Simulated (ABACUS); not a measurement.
Here is an ABACUS 3.10.1 calculation.

INPUT

```
INPUT_PARAMETERS
suffix              MgTe
calculation         cell-relax
basis_type          pw
pseudo_dir          ./
symmetry            1
dft_functional      pbe
ecutwfc             84
pseudo_rcut         7
nspin               1
nbands              17
ks_solver           dav
smearing_method     fd
smearing_sigma      0.00367493
scf_thr             1e-08
scf_nmax            100
mixing_type         broyden
mixing_beta         0.7
cal_force           1
cal_stress          1
relax_nmax          60
force_thr_ev        0.01
relax_method        cg
out_stru            1
stress_thr          0.5
kpar                4
```

STRU

```
ATOMIC_SPECIES
Te 127.6000 Te.upf
Mg 24.3050 Mg.upf

LATTICE_CONSTANT
1.8897261246

LATTICE_VECTORS
0.0000000000 2.9723952200 2.9723952200
2.9723952200 0.0000000000 2.9723952200
2.9723952200 2.9723952200 0.0000000000

ATOMIC_POSITIONS
Cartesian

Te
0.0
1
2.9723952200 2.9723952200 2.9723952200 1 1 1

Mg
0.0
1
0.0000000000 0.0000000000 0.0000000000 1 1 1
```

KPT

```
K_POINTS
0
Gamma
6 6 6 0 0 0
```

Potentials or basis: PseudoDojo NC SR 0.4.1 PBE standard, plane waves.

Command:

```sh
$ OMP_NUM_THREADS=1 mpirun -np 4 abacus > log
```

(1) What does it give for the band gap on the k mesh?

(2) Estimate the relaxed cell.

(3) What does it give for the space group after relaxing (to 0.05 Å)?

Results:

(1) 0.43 eV, indirect (least direct gap 2.08 eV).

(2) a = 4.227 Å, b = 4.227 Å, c = 4.227 Å, α = 60.00°, β = 60.00°, γ = 60.00°.

(3) Fm-3m (No. 225).

Caveat: spin-orbit coupling is left out, which moves the levels of the heavy elements.

Cost: the PBE cell relaxation behind this (2 atoms in its input) took 12 s of wall time on 4 MPI ranks of Intel Xeon at 2.6 GHz (Ice Lake). The host was shared, so the time is rough.
